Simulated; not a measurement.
This script for a check of PAW against all-electron LAPW of SnSe, space group P4/nmm with the DFT code, driven from Python holds a mistake.

Script `snse_paw_lapw.py`:
```python
# -*- coding: utf-8 -*-
"""PAW against all-electron LAPW for SnSe."""

import dft as az
import numpy as np

KGRID = (4.5, 4, 4)
OCCUPATIONS = "Fixed"


def count_gap(report):
    # lowest empty less highest filled band, counting bands; zero where they overlap
    return max(report.get("gap_by_band_count_ev") or 0.0, 0.0)


def main():
    system = (
        az.Lattice.of((4.285327, 0.0, 0.0), (0.0, 4.285327, 0.0), (0.0, 0.0, 10.990692))
        .atom("Sn", (0.5, 0.0, 0.372229))
        .atom("Sn", (0.0, 0.5, 0.627771))
        .atom("Se", (0.5, 0.0, 0.616039))
        .atom("Se", (0.0, 0.5, 0.383961))
    )

    job = (
        system.calculation()
        .functional(az.Functional.PBESOL)
        .kpoints(*KGRID)
        .occupations(OCCUPATIONS)
        .stress()
        .forces()
        .band_table()
    )
    variants = {
        "PAW": job.pseudopotentials("paw"),
        "LAPW": job.pseudopotentials("all_electron", lapw=True),
    }
    # totals differ by the cores that each treatment holds, so compare what does not depend on them
    rows = []
    for label, variant in variants.items():
        summary = variant.run().report
        levels = np.array(summary["eigenvalues_ev"][0]) - summary["fermi_energy_ev"]
        print(label, "levels at the first k-point near E_F:", np.round(levels[np.abs(levels) < 5], 3))
        rows.append((label, summary["n_electrons"], np.trace(summary["stress_gpa"]) / 3, float(np.abs(summary["forces_ev_ang"]).max()), count_gap(summary)))
    for row in rows:
        print("; ".join(f"{name} = {round(v, 4) if isinstance(v, float) else v}" for name, v in zip(["treatment", "electrons in bands", "P GPa", "max force component eV/A", "gap by band count eV"], row)))


if __name__ == "__main__":
    main()
```

Output of `python snse_paw_lapw.py`:
```text
Traceback (most recent call last):
  File "snse_paw_lapw.py", line 50, in <module>
    main()
    ~~~~^^
  File "snse_paw_lapw.py", line 26, in main
    system.calculation()
    ~~~~~~~~~~~~~~~~~~~~
    .functional(az.Functional.PBESOL)
    ~~~~~~~~~~~~~~~~~~~~~~~~~~~~~~~~~
    .kpoints(*KGRID)
    ~~~~~~~~^^^^^^^^
  ...
dft.errors.InputError: .kpoints: mesh[0] is a whole number (an int, never a float), got 4.5
```
(Library frames cut from the traceback.)

Find the fault and give the corrected script.

The fault: a mesh division isn't a whole number. Mended:

```diff
--- before
+++ after
@@ -6,3 +6,3 @@
 
-KGRID = (4.5, 4, 4)
+KGRID = (6, 6, 2)
 OCCUPATIONS = "Fixed"
```

After the fix:

Output of `python snse_paw_lapw.py`:
```text
DeckWarning: basis.ecutwfc = 420 eV, auto-derived from the records' recommended cutoffs: set by Sn (normal level)
PAW levels at the first k-point near E_F: [-4.91  -3.357 -2.96  -2.96  -1.626 -1.626 -0.215  1.709  3.769  3.801
  4.457  4.457]
LAPW levels at the first k-point near E_F: [-4.91  -3.357 -2.96  -2.96  -1.626 -1.626 -0.216  1.709  3.769  3.801
  4.458  4.458]
treatment = PAW; electrons in bands = 60.0; P GPa = -0.6899; max force component eV/A = 0.1101; gap by band count eV = 1.4716
treatment = LAPW; electrons in bands = 92.0; P GPa = -0.6904; max force component eV/A = 0.1111; gap by band count eV = 1.4719
```
(Warnings from the package without file and line.)

What to keep in mind:
- Spin-orbit coupling, left out here, can change this gap by several tenths of an eV, and inverted bands can meet off the mesh.
- The cell holds layers, chains or clusters in vacuum, no bulk phase; its stress is averaged over the vacuum too and scales with the cell's height.
- The computed bands are complete only to about 3.1 eV above the Fermi level.
- Under fixed occupations the level called the Fermi level is the highest filled one on the SCF mesh; off the mesh a filled band can lie a little above it.
- Points of the mesh across the vacuum add cost only.
- The structure comes from a database of computed cells and needn't be a stable or known phase.
- Gaps and levels are Kohn-Sham values on a finite set of k-points, without spin-orbit coupling.
- Pressure is positive in compression; the treatments may keep other shells as core, so totals and counts of electrons can differ.
- The whole script took 96 s on 1 thread of Arm Neoverse V1, on a shared host, peak memory 0.81 GiB.
